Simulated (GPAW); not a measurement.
# Au (Fm-3m) in GPAW: a series of runs

One crystal, Au, is run at these levels: TASK, PBE, LDA+U, r2SCAN+D3(BJ), PBE+U; tasks: equation of state, band structure.

Program: GPAW 26.7.0. These are calculated values, not measurements. Logs are shortened: lines on timing, memory, paths and dates and some standing lists are left out, and cuts for length are marked. The log counts tension as positive stress, the text compression.

**Experimental background.**

“Exploring toroidal anvil profiles for larger sample volumes above 4 Mbar”, 2024, pmc:11102561 quotes, for a bulk crystal of Au: bulk modulus 167 GPa.

The results are compared with them further down.

## 1. The crystal as given

Symmetry: Fm-3m, No. 225, cubic system. Conventional cell: a = 4.070 Å, b = 4.070 Å, c = 4.070 Å, α = 90.00°, β = 90.00°, γ = 90.00°. Au (site symmetry m-3m) has 12 Au at 2.88 Å as nearest neighbours.

## 2. Equation of state, TASK

run.py reads:

```python
from ase import Atoms
from ase.eos import EquationOfState
from ase.io import Trajectory
from ase.units import GPa
from gpaw import GPAW, PW

atoms = Atoms(['Au'],
              cell=[[0.0, 2.035, 2.035],
                    [2.035, 0.0, 2.035],
                    [2.035, 2.035, 0.0]],
              scaled_positions=[[0.0, 0.0, 0.0]],
              pbc=True)

traj = Trajectory('eos.traj', 'w')
volumes, energies = [], []
for x in [0.94, 0.96, 0.98, 1.0, 1.02, 1.04, 1.06]:
    a = atoms.copy()
    a.set_cell(atoms.cell * x**(1 / 3), scale_atoms=True)
    calc = GPAW(mode=PW(600),
                xc='MGGA_X_TASK+LDA_C_PW',
                kpts={'size': (11, 11, 11), 'gamma': True},
                occupations={'name': 'fermi-dirac', 'width': 0.05},
                nbands=14,
                convergence={'density': 1e-05, 'energy': 1e-05},
                maxiter=150,
                txt=f'eos-{x:.2f}.txt')
    a.calc = calc
    energies.append(a.get_potential_energy(force_consistent=True))
    volumes.append(a.get_volume())
    p = -a.get_stress()[:3].mean() / GPa
    calc.write(f'eos-{x:.2f}.gpw')
    traj.write(a)
    print(f'{x:.2f} {volumes[-1]:10.4f} A^3 {energies[-1]:14.6f} eV {p:9.3f} GPa', flush=True)

v0, e0, B = EquationOfState(volumes, energies, eos='birchmurnaghan').fit()
print(f'V0 = {v0:.4f} A^3, E0 = {e0:.6f} eV, B0 = {B / GPa:.2f} GPa')
```

Potentials or basis: GPAW PAW data sets (gpaw-data 1.2.1), pw.

Started as:

```bash
$ OMP_NUM_THREADS=1 python run.py
```

The program printed:

```text
__  _  _
 | _ |_)|_||  |
 |__||  | ||/\| - 26.7.0

Input parameters:
  mode=PW(ecut=600.0),
  convergence={'density': 1e-05, 'energy': 1e-05},
  kpts=MonkhorstPack(size=(11, 11, 11), gamma=True),
  maxiter=150,
  nbands=14,
  occupations=Occupations(name='fermi-dirac', width=0.05),
  xc=XC(name='MGGA_X_TASK+LDA_C_PW')

Diagonalizing LCAO Hamiltonian
Converting LCAO to pw mode

       Au

Atoms  # Å, Bohr magnetons
|   | symbol |        x |        y |        z |    initial magnetic moments |
|---|--------|----------|----------|----------|-----------------------------|
| 0 |     Au | 0.000000 | 0.000000 | 0.000000 | ( 0.0000,  0.0000,  0.0000) |

Unit cell  # Å
| periodic |        x |        y |        z |  lengths |    angles |
|----------|----------|----------|----------|----------|-----------|
|      yes | 0.000000 | 1.993458 | 1.993458 | 2.819175 | 60.000000 |
|      yes | 1.993458 | 0.000000 | 1.993458 | 2.819175 | 60.000000 |
|      yes | 1.993458 | 1.993458 | 0.000000 | 2.819175 | 60.000000 |

Number of symmetries: 48
Symmetry operations  # r_c * U_cc + t_c -> r_c
|    | kind |            matrix            |
|----|------|------------------------------|
|  0 |  σ   |  1, 0, 0,  1, 0,-1,  1,-1, 0 |
|  1 |  C2  |  1, 0, 0,  1,-1, 0,  1, 0,-1 |
|  2 |  E   |  1, 0, 0,  0, 1, 0,  0, 0, 1 |
|  3 |  σ   |  1, 0, 0,  0, 0, 1,  0, 1, 0 |
|  4 |  C4  |  1, 0,-1,  1, 0, 0,  1,-1, 0 |
|  5 |  S6  |  1, 0,-1,  1,-1, 0,  1, 0, 0 |
|  6 |  σ   |  1, 0,-1,  0, 1,-1,  0, 0,-1 |
|  7 |  C3  |  1, 0,-1,  0, 0,-1,  0, 1,-1 |
|  8 |  S6  |  1,-1, 0,  1, 0, 0,  1, 0,-1 |
|  9 |  C4  |  1,-1, 0,  1, 0,-1,  1, 0, 0 |
| 10 |  C3  |  1,-1, 0,  0,-1, 1,  0,-1, 0 |
| 11 |  σ   |  1,-1, 0,  0,-1, 0,  0,-1, 1 |
| 12 |  σ   |  0, 1, 0,  1, 0, 0,  0, 0, 1 |
| 13 |  C4  |  0, 1, 0,  0, 1,-1, -1, 1, 0 |
| 14 |  C3  |  0, 1, 0,  0, 0, 1,  1, 0, 0 |
| 15 |  S6  |  0, 1, 0, -1, 1, 0,  0, 1,-1 |
| 16 |  C2  |  0, 1,-1,  1, 0,-1,  0, 0,-1 |
| 17 |  σ   |  0, 1,-1,  0, 1, 0, -1, 1, 0 |
| 18 |  S4  |  0, 1,-1,  0, 0,-1,  1, 0,-1 |
| 19 |  C4  |  0, 1,-1, -1, 1, 0,  0, 1, 0 |
| 20 |  C3  |  0, 0, 1,  1, 0, 0,  0, 1, 0 |
| 21 |  σ   |  0, 0, 1,  0, 1, 0,  1, 0, 0 |
| 22 |  S6  |  0, 0, 1,  0,-1, 1, -1, 0, 1 |
| 23 |  C4  |  0, 0, 1, -1, 0, 1,  0,-1, 1 |
| 24 |  S4  |  0, 0,-1,  1, 0,-1,  0, 1,-1 |
| 25 |  C3  |  0, 0,-1,  0, 1,-1,  1, 0,-1 |
| 26 |  C2  |  0, 0,-1,  0,-1, 0, -1, 0, 0 |
| 27 |  S6  |  0, 0,-1, -1, 0, 0,  0,-1, 0 |
| 28 |  S4  |  0,-1, 1,  1,-1, 0,  0,-1, 0 |
| 29 |  C4  |  0,-1, 1,  0, 0, 1, -1, 0, 1 |
| 30 |  C2  |  0,-1, 1,  0,-1, 0,  1,-1, 0 |
| 31 |  σ   |  0,-1, 1, -1, 0, 1,  0, 0, 1 |
| 32 |  C3  |  0,-1, 0,  1,-1, 0,  0,-1, 1 |
| 33 |  S6  |  0,-1, 0,  0, 0,-1, -1, 0, 0 |
| 34 |  S4  |  0,-1, 0,  0,-1, 1,  1,-1, 0 |
| 35 |  C2  |  0,-1, 0, -1, 0, 0,  0, 0,-1 |
| 36 |  C2  | -1, 1, 0,  0, 1, 0,  0, 1,-1 |
| 37 |  S6  | -1, 1, 0,  0, 1,-1,  0, 1, 0 |
| 38 |  S4  | -1, 1, 0, -1, 0, 1, -1, 0, 0 |
| 39 |  C3  | -1, 1, 0, -1, 0, 0, -1, 0, 1 |
| 40 |  S6  | -1, 0, 1,  0, 0, 1,  0,-1, 1 |
| 41 |  C2  | -1, 0, 1,  0,-1, 1,  0, 0, 1 |
| 42 |  C3  | -1, 0, 1, -1, 1, 0, -1, 0, 0 |
| 43 |  S4  | -1, 0, 1, -1, 0, 0, -1, 1, 0 |
| 44 |  C2  | -1, 0, 0,  0, 0,-1,  0,-1, 0 |
| 45 |  i   | -1, 0, 0,  0,-1, 0,  0, 0,-1 |
| 46 |  σ   | -1, 0, 0, -1, 1, 0, -1, 0, 1 |
| 47 |  C2  | -1, 0, 0, -1, 0, 1, -1, 1, 0 |

BZ-sampling:
  Number of BZ points: 1331
  Number of IBZ points: 56

  Monkhorst-Pack size: [11, 11, 11]
  Monkhorst-Pack shift: [0, 0, 0]

K-points  # in reciprocal-cell coordinates
|     |                                coordinates |     weight |
|-----|--------------------------------------------|------------|
|   0 | (  0.00000000,   0.00000000,   0.00000000) | 0.00075131 |
|   1 | (  0.09090909,   0.09090909,   0.00000000) | 0.00450789 |
|   2 | (  0.09090909,   0.09090909,   0.09090909) | 0.00601052 |
|   3 | (  0.18181818,   0.09090909,   0.09090909) | 0.00901578 |
|   4 | (  0.18181818,   0.18181818,   0.00000000) | 0.00450789 |
|   5 | (  0.18181818,   0.18181818,   0.09090909) | 0.01803156 |
|   6 | (  0.18181818,   0.18181818,   0.18181818) | 0.00601052 |
|   7 | (  0.27272727,   0.18181818,   0.09090909) | 0.01803156 |
|   8 | (  0.27272727,   0.18181818,   0.18181818) | 0.01803156 |
|   9 | (  0.27272727,   0.27272727,   0.00000000) | 0.00450789 |
| ... |                                            |            |
|  55 | (  0.45454545,   0.45454545,   0.45454545) | 0.00601052 |

Plane wave coefficients: 538
Cutoff: 600.0 eV

Spin-components: 1 (collinear spins)
Bands:           14
Projectors:      6
Spin-degeneracy: 2
Datatype:        complex128

Parallelization:
  kpt:    1
  domain: 1
  band:   1

Density:
  Valence electrons: 11.0
  Components: 1
  Grid points: [16 16 16]
  Charge: 0.0  # |e|

Potential:
  Grid points: [16 16 16]

species:
  Au:
    name:    Gold
    Z:       79.0
    valence: 11
    core:    68
    charge:  0.0  # [|e|]
    compensation charges:
      type: gauss
      rc: 0.42  # [Å]
      lmax: 2
    cutoffs:
      filter: 2.33  # [Å]
      core: 2.81  # [Å]
    projectors
    | kind |    occ | energy [eV] | rcut [Å] |
    |------|--------|-------------|----------|
    |   6s |  1.000 |      -5.728 |    1.323 |
    |   6p |  0.000 |      -0.775 |    1.323 |
    |   5d | 10.000 |      -6.891 |    1.323 |
    |    s |        |      21.484 |    1.323 |
    |    p |        |      26.436 |    1.323 |
    |    d |        |      20.321 |    1.323 |

    Using partial waves for Au as LCAO basis

Reference energy: -516598.271109  # eV

eigensolver:
  PPCG
  Converge bands: occupied
  niter=2

density mixing:
  MSR1-Mixer
  Pratt-step length: 0.05
  Maximum mixing coefficient: 0.75
  Old densities: 10
  SVD Regularization: 0.005
  Good broyden scale: 1.0
  Trust region scale: 1.0
  Backstep threshold: 4.0
  History deletion threshold: 6.0
  Fourier metric: weight=20.0, sigma=0.015

occupation numbers:
  Fermi-Dirac:
    width: 0.0500  # eV

poisson solver:
  ecut: 4800.0  # eV

xc functional:
  name: MGGA_X_TASK+LDA_C_PW with 2 nearest neighbor stencil

convergence criteria:
- Maximum integral of absolute [dens]ity change: 1e-05 electrons / valence electron
- Maximum [total energy] change in last 3 cyles: 1e-05 eV / valence electron
- Maximum integral of absolute [eigenst]ate change: 4e-08 eV^2 / valence electron
maximum number of iterations: 150

SCF iterations
|iter     | |      energy | eigst |  dens |
|---------|-|-------------|-------|-------|
|iter:   1| |   53.121770 | -0.03 |       |
|iter:   2| |   58.966673 | -0.55 | -1.30 |
|iter:   3| |   58.957156 | -2.97 | -1.60 |
|iter:   4| |   58.944530 | -2.09 | -1.63 |
|iter:   5| |   58.931296 | -2.14 | -1.97 |
|iter:   6| |   58.932800 | -4.46 | -2.43 |
|iter:   7| |   58.935663 | -3.24 | -2.42 |
|iter:   8| |   58.935688 | -4.61 | -2.72 |
|iter:   9| |   58.935791 | -4.67 | -2.98 |
|iter:  10| |   58.935786c| -5.05 | -3.22 |
|iter:  11| |   58.935778c| -6.15 | -3.62 |
|iter:  12| |   58.935779c| -6.59 | -3.78 |
|iter:  13| |   58.935779c| -8.12c| -5.32c|

Converged in 13 steps
Energy contributions relative to reference atoms: (reference = -516598.271109)

Energy contributions:
  Kinetic:          47.141277
  Coulomb:         -44.286744
  Zero:              0.254148
  External:          0.000000
  Xc:               55.827576
  Entropy:          -0.000956
  Spinorbit:         0.000000
  ----------------------------
  Free energy:      58.935301
  Extrapolated:     58.935779

dipole moment: (-13.511419, -13.511419, -13.511419)  # |e|*Ang

Fermi level: 11.021
Eigenvalues  # (at kpt = [0.000, 0.000, 0.000])
| band index |      eig [eV] | occ [0-2] |
|------------|---------------|-----------|
|          0 |        -0.584 |     2.000 |
|          1 |         5.269 |     2.000 |
|          2 |         5.269 |     2.000 |
|          3 |         5.269 |     2.000 |
|          4 |         7.073 |     2.000 |
|          5 |         7.073 |     2.000 |
|          6 |        28.389 |     0.000 |
|          7 |        33.011 |     0.000 |
|          8 |        33.011 |     0.000 |
|          9 |        33.011 |     0.000 |
|         10 |        37.931 |     0.000 |
|         11 |        43.313 |     0.000 |
|         12 |        43.313 |     0.000 |
|         13 |        43.313 |     0.000 |

No gap
No difference between direct/indirect transitions

Stress tensor  # eV/Ang^3
|         x |         y |         z |
|-----------|-----------|-----------|
| -0.178443 | -0.000000 | -0.000000 |
| -0.000000 | -0.178443 |  0.000000 |
| -0.000000 |  0.000000 | -0.178443 |

# Writing to eos-0.94.gpw (mode='')
```

eos-0.96.txt:

```text
SCF iterations
|iter     | |      energy | eigst |  dens |
|---------|-|-------------|-------|-------|
|iter:   1| |   53.046837 | -0.05 |       |
|iter:   2| |   58.911442 | -0.55 | -1.29 |
|iter:   3| |   58.902617 | -2.98 | -1.60 |
|iter:   4| |   58.890245 | -2.14 | -1.63 |
|iter:   5| |   58.877572 | -2.18 | -1.97 |
|iter:   6| |   58.878626 | -4.59 | -2.42 |
[... 40 lines left out ...]
|         11 |        42.496 |     0.000 |
|         12 |        42.496 |     0.000 |
|         13 |        42.496 |     0.000 |

No gap
No difference between direct/indirect transitions

Stress tensor  # eV/Ang^3
|         x |         y |         z |
|-----------|-----------|-----------|
| -0.141771 | -0.000000 |  0.000000 |
| -0.000000 | -0.141771 |  0.000000 |
|  0.000000 |  0.000000 | -0.141771 |

# Writing to eos-0.96.gpw (mode='')
```

Run time: 5.9 min. Hardware: 1 thread of Arm Neoverse V1, shared host; peak memory 0.84 GiB.

Results:

* Equilibrium volume: 18.18 Å³/atom (rough: see the caveat)
* Bulk modulus: 134 GPa (rough)

Energy against volume, from the lowest point:
```csv
volume (Å³/atom),energy (meV/atom)
15.843,175.33
16.181,121.04
16.518,78.75
16.855,46.66
17.192,23.56
17.529,8.32
17.866,0.00
```

Caveat: with this Au data set, volumes or pressures lay over 1.5 % or 2 GPa off other programs in two to four cells of ten; the minimum lies near or beyond the end of the volumes run; the PAW data sets were made with another functional, which shifts forces and pressure a little.

## 3. Band structure, PBE

run.py reads:

```python
from ase.dft.bandgap import bandgap
from ase.io import write
from ase.spacegroup import crystal
from gpaw import GPAW

# Au 4a
atoms = crystal(['Au'],
                basis=[[0.0, 0.0, 0.0]],
                spacegroup=225, setting=1,  # Fm-3m
                cellpar=[4.07, 4.07, 4.07, 90.0, 90.0, 90.0],
                primitive_cell=True)

calc = GPAW(mode='lcao',
            h=0.16,
            basis='sz(dzp)',
            xc='PBE',
            kpts={'size': (11, 11, 11), 'gamma': True},
            occupations={'name': 'fermi-dirac', 'width': 0.05},
            convergence={'density': 1e-05, 'energy': 1e-05},
            maxiter=150,
            txt='gpaw.txt')
atoms.calc = calc
energy = atoms.get_potential_energy()
forces = atoms.get_forces()
calc.write('gs.gpw')
write('result.traj', atoms)
print(f'Energy: {energy:.6f} eV')
print('Forces (eV/A):')
print(forces.round(4))
print('Fermi level:', round(calc.get_fermi_level(), 4), 'eV')
print(f'Gap: {bandgap(calc)[0]:.4f} eV, direct: {bandgap(calc, direct=True)[0]:.4f} eV')

path = atoms.cell.bandpath('GXWKGLUWLK,UX', npoints=60, eps=1e-4)
bs_calc = calc.fixed_density(kpts=path, symmetry='off', txt='bands.txt')
bs = bs_calc.band_structure()
bs.write('bs.json')
print(f'Gap on the path: {bandgap(bs_calc)[0]:.4f} eV')
```

Potentials or basis: GPAW PAW data sets (gpaw-data 1.2.1), lcao:sz(dzp).

Started as:

```bash
$ OMP_NUM_THREADS=1 python run.py
```

Wall time 16 s (1 thread of Arm Neoverse V1, shared host); peak memory 0.15 GiB.

The run converged, but some of its settings lie outside the range that counts as converged, so its numbers aren't taken as properties of the crystal.

What came out:

```
Free energy             : -1.3699 eV
Band gap along the path : none (metal or under the smearing width)
```

Caveat: the real-space grid adds noise to forces; spin-orbit coupling is left out, which moves the levels of the heavy elements; the basis of atomic orbitals isn't converged, which shifts pressures, moduli and gaps.

## 4. Equation of state, LDA+U

run.py reads:

```python
from ase.eos import EquationOfState
from ase.io import Trajectory, read
from ase.units import GPa
from gpaw import GPAW, PW

atoms = read('Au.cif')

traj = Trajectory('eos.traj', 'w')
volumes, energies = [], []
for x in [0.94, 0.96, 0.98, 1.0, 1.02, 1.04, 1.06]:
    a = atoms.copy()
    a.set_cell(atoms.cell * x**(1 / 3), scale_atoms=True)
    calc = GPAW(mode=PW(600),
                xc='LDA',
                kpts={'size': (11, 11, 11), 'gamma': True},
                occupations={'name': 'fermi-dirac', 'width': 0.05},
                setups={'Au': ':d,3.0'},
                nbands=14,
                convergence={'density': 1e-05, 'energy': 1e-05},
                maxiter=150,
                txt=f'eos-{x:.2f}.txt')
    a.calc = calc
    energies.append(a.get_potential_energy(force_consistent=True))
    volumes.append(a.get_volume())
    p = -a.get_stress()[:3].mean() / GPa
    calc.write(f'eos-{x:.2f}.gpw')
    traj.write(a)
    print(f'{x:.2f} {volumes[-1]:10.4f} A^3 {energies[-1]:14.6f} eV {p:9.3f} GPa', flush=True)

v0, e0, B = EquationOfState(volumes, energies, eos='birchmurnaghan').fit()
print(f'V0 = {v0:.4f} A^3, E0 = {e0:.6f} eV, B0 = {B / GPa:.2f} GPa')
```

Au.cif reads:

```cif
data_Au
_cell_length_a 2.87792460
_cell_length_b 2.87792460
_cell_length_c 2.87792460
_cell_angle_alpha 60.00000000
_cell_angle_beta 60.00000000
_cell_angle_gamma 60.00000000
_space_group_name_H-M_alt 'P1'
_space_group_name_Hall 'P 1'
_space_group_IT_number 1
loop_
_space_group_symop_operation_xyz
'x,y,z'
loop_
_atom_site_label
_atom_site_type_symbol
_atom_site_symmetry_multiplicity
_atom_site_Wyckoff_symbol
_atom_site_fract_x
_atom_site_fract_y
_atom_site_fract_z
_atom_site_occupancy
Au1 Au 1 a 0.0000000000 0.0000000000 0.0000000000 1
```

Potentials or basis: the program's PAW data sets (release 1.2.1) made for this functional, pw.

Started as:

```bash
$ OMP_NUM_THREADS=1 python run.py
```

Wall time 70 s (1 thread of Arm Neoverse V1, shared host); peak memory 0.18 GiB.

Results (log left out):

```
Equilibrium volume                      : 16.75 Å³/atom
Bulk modulus                            : 178 GPa
Pressure derivative of the bulk modulus : 6.0
```

Energy against volume, from the lowest point:
```csv
volume (Å³/atom),energy (meV/atom)
15.843,30.83
16.181,11.41
16.518,1.55
16.855,0.00
17.192,5.69
17.529,17.64
17.866,34.99
```

Caveat: with this Au data set, volumes or pressures lay over 1.5 % or 2 GPa off other programs in two to four cells of ten; the U is typed as a test and isn't derived for this compound. Spin-orbit coupling is left out, which matters for the levels of Au.

(Continued in part 2 of 2.)
